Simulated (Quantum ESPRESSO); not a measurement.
**InTe: phonons with PBEsol**

InTe:

```
Te In
1.0
     0.00000    3.08000    3.08000
     3.08000    0.00000    3.08000
     3.08000    3.08000    0.00000
Te In
1 1
Direct
  0.50000 0.50000 0.50000
  0.00000 0.00000 0.00000
```

```yaml
Program: Quantum ESPRESSO 7.5
Task: phonons
Functional: PBEsol
Potentials_or_basis: GBRV 1.5 PBEsol
Cutoff: 612 eV
Density_cutoff: 4898 eV
k_mesh: 8 × 8 × 8
Occupations: methfessel-paxton, width 0.272 eV
Spin: no spin polarisation
Mixing_beta: 0.5
Most_SCF_iterations: 120
SCF_threshold: 4e-10 Ry
```

The relaxed volume is 28.96 Å³/atom and the relaxed cell is a = 4.343 Å, b = 4.343 Å, c = 4.343 Å, α = 60.00°, β = 60.00°, γ = 60.00°. The space group after relaxing (to 0.05 Å) is Fm-3m (No. 225). The pressure after relaxing is 0.0 GPa and the band gap on the k mesh is none (metal or under the smearing width). The highest phonon frequency at Γ is 91 cm⁻¹.

The path:
```
step  energy change (eV)  largest force (eV/Å)  pressure (GPa)  volume (Å³)
   1              0.0000                0.0000           -0.46        58.44
   2             -0.0003                0.0000           -0.34        58.30
   3             -0.0007                0.0000           -0.16        58.10
   4             -0.0007                0.0000            0.00        57.92
   5             -0.0007                0.0000            0.00        57.92
```

Final structure:
```cif
data_structure
_symmetry_space_group_name_H-M 'P 1'
_symmetry_Int_Tables_number 1
_cell_length_a 4.3429
_cell_length_b 4.3429
_cell_length_c 4.3429
_cell_angle_alpha 60.000
_cell_angle_beta 60.000
_cell_angle_gamma 60.000
_cell_volume 57.92
loop_
_atom_site_label
_atom_site_type_symbol
_atom_site_fract_x
_atom_site_fract_y
_atom_site_fract_z
_atom_site_occupancy
Te1 Te 0.50000 0.50000 0.50000 1
In1 In 0.00000 0.00000 0.00000 1
```

Levels at points of the mesh, in eV from the Fermi level:
| k point | band 7 | band 8 | band 9 | band 10 | band 11 | band 12 |
| --- | --- | --- | --- | --- | --- | --- |
| (0.00, 0.00, 0.00) | -2.32 | -1.72 | -1.72 | -1.72 | 5.40 | 5.40 |
| (0.00, 0.00, -0.50) | -7.15 | -1.45 | -1.45 | 0.94 | 1.78 | 1.78 |
| (0.00, -0.50, -0.50) | -5.42 | -4.16 | -3.39 | -3.39 | 2.54 | 6.96 |

Phonon frequencies in cm⁻¹ (negative: imaginary):
```tsv
q point	frequencies
(0.000, 0.000, 0.000)	-5 -5 -5 91 91 91
```

Optical modes at Γ, degenerate ones joined:
```csv
cm⁻¹,components,symmetry,active in
91,3,T1u,IR
```

It took 6.4 min on 1 thread of Arm Neoverse V1 (shared host), peak memory 0.21 GiB.

The run has no spin-orbit coupling, so splittings on Te are missing.
